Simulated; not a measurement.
Space group Cmcm (No. 63). a = 5.029 Å, b = 12.110 Å, c = 4.144 Å, α = 90.00°, β = 90.00°, γ = 90.00°
```
atom site symmetry x y z
  Ba    4c m2m  0.5000  0.3605  0.7500
  Si    4c m2m  0.5000  0.0576  0.7500
```

Equation of state of this BaSi structure (not necessarily the ground state), with shape and atoms relaxed at each volume where symmetry leaves them free. It has no gap at any of these volumes. Computed with an electronic-structure code, DFT PBE, scalar-relativistic, plane waves, PAW.

Settings: cutoff 420 eV, Γ-centred mesh 10×10×10 on the computed 4-atom cell, Gaussian smearing of 0.10 eV; no spin polarisation.

```
V (Å³/atom) E − E(largest V) (meV/atom) P (GPa)
     27.758                        33.24     5.44
     28.704                         6.16     3.77
     29.651                       -11.73     2.32
     30.597                       -21.66     1.08
     31.543                       -24.80     0.01
     32.489                       -22.17    -0.88
     33.436                       -14.90    -1.55
     34.697                         0.00    -2.12
```

Q: Fit a third-order Birch–Murnaghan equation to E(V).

A: V0 = 31.57 Å³/atom, B0 = 31 GPa, B0' = 5.1.

Spin-orbit coupling is left out, which matters for the bands of heavy elements.

Cost: 8 runs of about 14 core-minutes in all, on Arm Neoverse V2 (shared hosts).